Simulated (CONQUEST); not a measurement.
**SnSb (Stistaite) in CONQUEST: convergence with k mesh**

Input of the first run (k mesh 1 × 1 × 1); the others differ in this setting and in those tied to it:

Conquest_input

```
IO.Title SnSb
IO.Coordinates coords.dat
IO.FractionalAtomicCoords T
IO.Iprint 2
IO.Iprint_init 1
General.NumberOfSpecies 2
General.PseudopotentialType hamann
AtomMove.TypeOfRun static
AtomMove.FullStress T
Grid.GridCutoff 120
DM.SolutionMethod diagon
Diag.MPMesh T
Diag.GammaCentred T
Diag.MPMeshX 1
Diag.MPMeshY 1
Diag.MPMeshZ 1
Diag.kT 0.00183747
minE.SCTolerance 1e-6
SC.MaxIters 100
IO.AtomChargeOutput T
%block ChemicalSpeciesLabel
1 121.750 Sb
2 118.710 Sn
%endblock
```

coords.dat

```
    8.1387279635     0.0000000000     0.0000000000
    0.0000000000    14.0966903417     0.0000000000
    0.0000000000     0.0000000000    20.2602114435
12
  0.0107885000   0.0041988330   0.5085176670 1 T T T
  0.0107885000   0.3375321670   0.1751843330 1 T T T
  0.0107885000   0.6708655000   0.8418510000 1 T T T
  0.5107885000   0.1708655000   0.8418510000 1 T T T
  0.5107885000   0.5041988330   0.5085176670 1 T T T
  0.5107885000   0.8375321670   0.1751843330 1 T T T
  0.0109555000   0.3267648330   0.6500186670 2 T T T
  0.0109555000   0.6600981670   0.3166853330 2 T T T
  0.0109555000   0.9934315000   0.9833520000 2 T T T
  0.5109555000   0.1600981670   0.3166853330 2 T T T
  0.5109555000   0.4934315000   0.9833520000 2 T T T
  0.5109555000   0.8267648330   0.6500186670 2 T T T
```

Potentials or basis: PseudoDojo NC PBE, SZP, grid cutoff 120 Ha.

Launch:

```bash
$ OMP_NUM_THREADS=1 Conquest
```

The cell isn't the ideal one: atoms moved at random.

Hardware: 1 thread of AMD EPYC (Zen 3) (shared host).

```
   k mesh  energy less the tightest run, at zero smearing (meV/atom)  pressure (GPa)  largest force (eV/Å)  gap on the mesh (eV)  SCF cycles  CPU time (s)  peak memory (GiB)
1 × 1 × 1                                                    1603.93           17.08                 1.053                 1.549          10           190                1.9
2 × 1 × 1                                                     263.02            7.16                 1.117                 0.663          10           200                1.9
2 × 2 × 1                                                     140.09            5.78                 1.048                 0.000           8           180                1.9
3 × 2 × 1                                                       6.32            4.72                 1.126                 0.000           7           180                1.9
4 × 2 × 2                                                      10.71            4.47                 0.917                 0.000           5           180                1.9
5 × 3 × 2                                                      -0.09            4.50                 0.990                 0.000           5           190                1.9
6 × 4 × 3                                                       5.46            4.49                 0.959                 0.000           7           270                1.9
8 × 5 × 3                                                      -0.11            4.47                 0.938                 0.000           7           300                1.9
9 × 5 × 4                                                       0.00            4.52                 0.922                 0.000           7           360                1.9
```

Against the tightest run, the energy stays within 1 meV/atom from 8 × 5 × 3 on; the pressure stays within 0.1 GPa from 4 × 2 × 2 on; the gap on the mesh stays within 0.01 eV from 2 × 2 × 1 on. Not settled before the last step: the largest force (to 0.005 eV/Å). Meshes of other sizes hit other points, so gaps and Fermi surfaces needn't settle smoothly. The tightest run that finished is the yardstick and may itself not be fully converged.

Caveat, for the tightest run too: the atomic basis is small; the basis of atomic orbitals isn't converged, which shifts pressures, moduli and gaps. The run has no spin-orbit coupling, so splittings on Sb are missing.
